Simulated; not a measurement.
Cell and atoms are relaxed with the symmetry kept. Start:

```
CELL_PARAMETERS angstrom
4.20329 0.00000 0.00000
0.00000 4.20329 0.00000
0.00000 0.00000 9.86392
ATOMIC_POSITIONS crystal
Y 0.00000 0.50000 0.25436
Y 0.50000 0.00000 0.74564
Si 0.00000 0.00000 0.50000
Si 0.50000 0.50000 0.50000
Si 0.00000 0.50000 0.86631
Si 0.50000 0.00000 0.13369
Pt 0.00000 0.00000 0.00000
Pt 0.50000 0.50000 0.00000
Pt 0.00000 0.50000 0.62367
Pt 0.50000 0.00000 0.37633
```

The calculation used DFT PBE+D3(BJ), scalar-relativistic, plane waves, PAW.

Cutoff 420 eV; k points 8×8×4 on the computed 10-atom cell (Γ-centred); Gaussian smearing, width 0.10 eV; no spin polarisation.

Task: What does it relax to?

Result: The volume decreases by 0.56 Å³/atom to 16.87 Å³/atom, and the energy falls by 8.9 meV/atom. Final structure:
```cif
data_structure
_symmetry_space_group_name_H-M 'P4/nmm:1'
_symmetry_Int_Tables_number 129
_cell_length_a 4.1470
_cell_length_b 4.1470
_cell_length_c 9.8106
_cell_angle_alpha 90.000
_cell_angle_beta 90.000
_cell_angle_gamma 90.000
_cell_volume 168.72
loop_
_atom_site_label
_atom_site_type_symbol
_atom_site_symmetry_multiplicity
_atom_site_Wyckoff_symbol
_atom_site_fract_x
_atom_site_fract_y
_atom_site_fract_z
_atom_site_occupancy
Y1 Y 2 c 0.00000 0.50000 0.25432 1
Si1 Si 2 b 0.00000 0.00000 0.50000 1
Si2 Si 2 c 0.00000 0.50000 0.86520 1
Pt1 Pt 2 a 0.00000 0.00000 0.00000 1
Pt2 Pt 2 c 0.00000 0.50000 0.62463 1
```

Spin–orbit coupling is left out, which can shift energies with elements as heavy as these.

Cost: 1 run of about 5.2 core-minutes, on Intel Xeon Platinum 8259CL (Skylake/Cascade Lake) (shared hosts).